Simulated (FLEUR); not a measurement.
FeSi2 (Linzhiite):

```
CELL_PARAMETERS angstrom
2.68400 0.00000 0.00000
0.00000 2.68400 0.00000
0.00000 0.00000 5.12800
ATOMIC_POSITIONS crystal
Fe 0.00000 0.00000 0.00000
Si 0.50000 0.50000 0.73000
Si 0.50000 0.50000 0.27000
```

Base run:

- Program: FLEUR MaX-R8.1 (later development tree)
- Functional: LDA
- Potentials or basis: all-electron
- Basis: FLAPW
- Kmax: 5.13 1/bohr
- k mesh: 8 × 8 × 4
- Occupations: fermi-dirac, width 0.05 eV
- Spin: collinear spin, ferromagnetic start
- Starting moments: [3.0, 0.0, 0.0] μB
- Hubbard terms: Fe d U = 1 eV

Its results: band gap on the k mesh none (metal or under the smearing width); net moment -0.10 μB per cell; site moments Fe -0.11; Si +0.00 μB.

Task: After a change of settings the same cell gave: band gap on the k mesh none (metal or under the smearing width); net moment 1.82 μB per cell; site moments Fe +2.05; Si -0.06 μB. Which change was it?
A. hubbard terms from Fe d U = 1 eV to Fe d U = 6 eV
B. hubbard terms from Fe d U = 1 eV to Fe d U = 4 eV
C. functional from LDA to PBEsol; hubbard terms from Fe d U = 1 eV to Fe d U = 4 eV

Result: A.

Caveats: the U is typed as a test and isn't derived for this compound.

Runs at the PBE level aren't shown here.

Wall time of the runs with 3 atoms in the input: PBEsol+U single point (4 runs), 5.4 to 14 min each; LDA+U single point (6 runs), 5.8 to 11 min each. They ran on one thread of Arm Neoverse V2. Launch command: `inpgen -f crystal.txt -profile fastHighL; fleur_MPI`. Each time covers all that its run computed. The hosts were shared, so the times are rough.
